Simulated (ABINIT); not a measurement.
The system is MgSe.

```
CELL_PARAMETERS angstrom
0.00000 2.96893 2.96893
2.96893 0.00000 2.96893
2.96893 2.96893 0.00000
ATOMIC_POSITIONS crystal
Se 0.75000 0.75000 0.75000
Mg 0.00000 0.00000 0.00000
```

The cell comes from a database or a generator and needn't be the stable form of this composition.

```yaml
Program: ABINIT 10.8.3 (patched build)
Task: single point
Functional: PBE
Potentials_or_basis: JTH PAW PBE v2.0
Cutoff: 517 eV
k_mesh: 8 × 8 × 8
Occupations: fermi-dirac, width 0.05 eV
Spin: no spin polarisation
```

On this cell: pressure 1.2 GPa; largest force zero by symmetry; band gap on the k mesh 2.67 eV, direct.

The same run follows on a disturbed copy (atoms moved at random, drawn with an rms of 0.05 Å):

```
Se Mg
1.0
     0.00000    2.96893    2.96893
     2.96893    0.00000    2.96893
     2.96893    2.96893    0.00000
Se Mg
1 1
Direct
  0.74436 0.75134 0.75082
  0.99579 0.00543 0.00750
```

Q: What changes?

A: The energy moves by +2.1 meV/atom; pressure 1.3 GPa; largest force 0.204 eV/Å; band gap on the k mesh 2.60 eV, direct.

Forces on the atoms (eV/Å):
```
Se   0.154  0.113  0.070
Mg  -0.154 -0.113 -0.070
```

Stress tensor (GPa, compression positive):
```
 1.31 -0.26 -0.41
-0.26  1.31 -0.56
-0.41 -0.56  1.31
```

Cost: of two timed runs behind this (PBE single point; inputs of 2 atoms), the shorter took 15 s of wall time and the longer 1.8 min, on one thread of Arm Neoverse V2. Launch command: `abinit run.abi > log 2>&1`. The hosts were shared with other jobs.
